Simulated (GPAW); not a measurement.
Write an ASE script for GPAW 26.7.0 that does the following.

- Task: single point
- Functional: PBE
- Potentials or basis: GPAW PAW data sets (gpaw-data 1.2.1)
- Cutoff: 600 eV
- Basis: pw
- k mesh: 4 × 4 × 3
- Occupations: fermi-dirac, width 0.05 eV
- Spin: no spin polarisation
- Maxiter: 120
- Convergence: default

The structure of Ga2O3 lies in POSCAR:

```
Ga2O3
1.0
    2.5879344300      1.4654706900      4.3651750000
   -2.3591855900      1.5418598700      4.2133677300
    0.1805294000     -3.3803639000      4.4090976800
Ga O
4 6
Direct
    0.3249716100      0.3703114500      0.3519828200
    0.1472539800      0.1444032200      0.1397379000
    0.6408440500      0.6581364900      0.6333663000
    0.8465612600      0.8593385000      0.8563770900
    0.5572311100      0.9595837400      0.2478168800
    0.2492532400      0.5542121100      0.9476260700
    0.9584709700      0.2475453700      0.5499700200
    0.4495668700      0.0408968600      0.7539059100
    0.7462856700      0.4362255500      0.0805447400
    0.0795612400      0.7293467100      0.4386722800
```

The cell isn't the ideal one: all atoms moved at random, sigma 0.05 Å a component, cell strained at random, sigma 0.1.

The input as run:

run.py

```python
from ase.dft.bandgap import bandgap
from ase.io import read, write
from ase.units import GPa
from gpaw import GPAW, PW

atoms = read('POSCAR')

calc = GPAW(mode=PW(600),
            xc='PBE',
            kpts={'size': (4, 4, 3), 'gamma': True},
            occupations={'name': 'fermi-dirac', 'width': 0.05},
            nbands=44,
            maxiter=120,
            txt='gpaw.txt')
atoms.calc = calc
energy = atoms.get_potential_energy()
forces = atoms.get_forces()
stress = atoms.get_stress()
calc.write('gs.gpw')
write('result.traj', atoms)
print(f'Energy: {energy:.6f} eV')
print('Forces (eV/A):')
print(forces.round(4))
print('Stress (GPa):', (stress / GPa).round(3))
print('Fermi level:', round(calc.get_fermi_level(), 4), 'eV')
print(f'Gap: {bandgap(calc)[0]:.4f} eV, direct: {bandgap(calc, direct=True)[0]:.4f} eV')
```

Potentials or basis: GPAW PAW data sets (gpaw-data 1.2.1), pw.

Run with:

```console
$ OMP_NUM_THREADS=1 python run.py
```

Results of the run:

The pressure is -0.4 GPa and the largest force is 7.633 eV/Å. The band gap on the k mesh is 1.45 eV, direct.

Caveat: the k mesh is coarse (spacing up to 0.45 Å⁻¹), so the values aren't converged; the cutoff is short for stress and forces, so pressures can be off by a GPa or more.

Wall time 76 s on 1 thread of Arm Neoverse V2 (shared host), peak memory 0.27 GiB.
